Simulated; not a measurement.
# Zone-centre modes in SiO2

Computed with DFT PBEsol, scalar-relativistic, plane waves, PAW. The runs took a 420 eV cutoff, a Γ-centred 6×6×4 mesh and Gaussian smearing (0.05 eV). No spin polarisation.

Reference structure (relaxed at this level):

```xyz
9
Lattice="4.9483 0.0000 0.0000 -2.4742 4.2854 0.0000 0.0000 0.0000 5.4411" Properties=species:S:1:pos:R:3 pbc="T T T"
Si    2.3275    0.0000    3.6274
Si   -1.1638    2.0157    1.8137
Si    1.3104    2.2697    0.0000
O     0.3000    1.7678    1.1667
O     0.7932    3.6612    4.7941
O    -1.0931    3.1417    2.9804
O     1.3810    1.1437    4.2744
O     2.7741    2.5175    0.6470
O     3.2673    0.6241    2.4607
```

Harmonic modes by finite displacements of 0.02 Å, without the LO–TO term.

(1) At this geometry, is the structure stable against these modes?

(2) List the wavenumbers in cm⁻¹.

## Answers

(1) Yes: no mode is imaginary beyond 10 cm⁻¹, and only the three translations lie near zero.

(2) 0, 0, 0, 120, 120, 196, 248, 248, 335, 340, 371, 371, 421, 421, 441, 465, 674, 674, 756, 775, 775, 1044, 1044, 1052, 1061, 1134, 1134.

Cost: 1 run of about 4 core-minutes, on Arm Neoverse V1 (shared hosts).